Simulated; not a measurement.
**Deforming HfRu**

```yaml
crystal:
  lattice:
    - [3.22500, 0.00000, 0.00000]
    - [0.00000, 3.22500, 0.00000]
    - [0.00000, 0.00000, 3.22500]
  atoms:
    - { symbol: Hf, position: [0.00000, 0.00000, 0.00000] }
    - { symbol: Ru, position: [0.50000, 0.50000, 0.50000] }
```

Atoms are numbered in the order listed.

The cell is COD entry 1523508, as deposited and not checked against the literature; nothing was relaxed.

No spin–orbit coupling, which matters for the heavy atoms here.

The calculation used DFT, PBE, all-electron LAPW, scalar-relativistic.

The runs use a Γ-centred 11×11×11 k mesh, Fermi–Dirac smearing of 0.08 eV, basis error target 0.5 meV/atom, no spin polarisation.

The unchanged cell is at 4.42 GPa, so energy changes include a term −P ΔV where the volume moves.

In a metal, stresses and small energies carry noise from the k mesh.

x, y and z are the Cartesian axes of the cell as listed; fractional coordinates follow a strain, and an engineering shear is twice the off-diagonal strain component.

With equal xy, yz and zx engineering shear strains of +4 %: energy change +20 meV/atom; stress change (xx, yy, zz, yz, xz, xy) 0.65, 0.65, 0.65, -3.02, -3.02, -3.02 GPa, compression positive.

Problem. With this change (x and y strained by -3 %, z held), what becomes of the energy and stress?

Solution. Energy change +79 meV/atom; stress change (xx, yy, zz, yz, xz, xy) 17.44, 17.44, 9.11, 0.00, 0.00, 0.00 GPa, compression positive.

With atom 1 (Hf) moved by (0.0000, 0.0000, 0.2000) Å: energy change +67 meV/atom; stress change (xx, yy, zz, yz, xz, xy) 3.12, 3.12, 1.48, 0.00, 0.00, 0.00 GPa, compression positive; change of the force on Hf1 (0.000, 0.000, -1.320) eV/Å.

Problem. What force constant does this one finite step give for Hf1 along its displacement (all its periodic images move with it)?

Solution. k = −ΔF·u/|u|² = 6.60 eV/Å², so the force pulls the atom back.

Run times: 4 timed runs behind this (inputs of 2 atoms) took 44 s to 2.7 min of wall time each, on one thread of Arm Neoverse V1 (where recorded). Launch command of the longest: `dft run input.yaml --threads 1 --pin off --max-ram 2048MiB --backend cpu --events-out ev --progress --plain --runs-dir out`. Some hosts were shared with other jobs. The program was a development build.
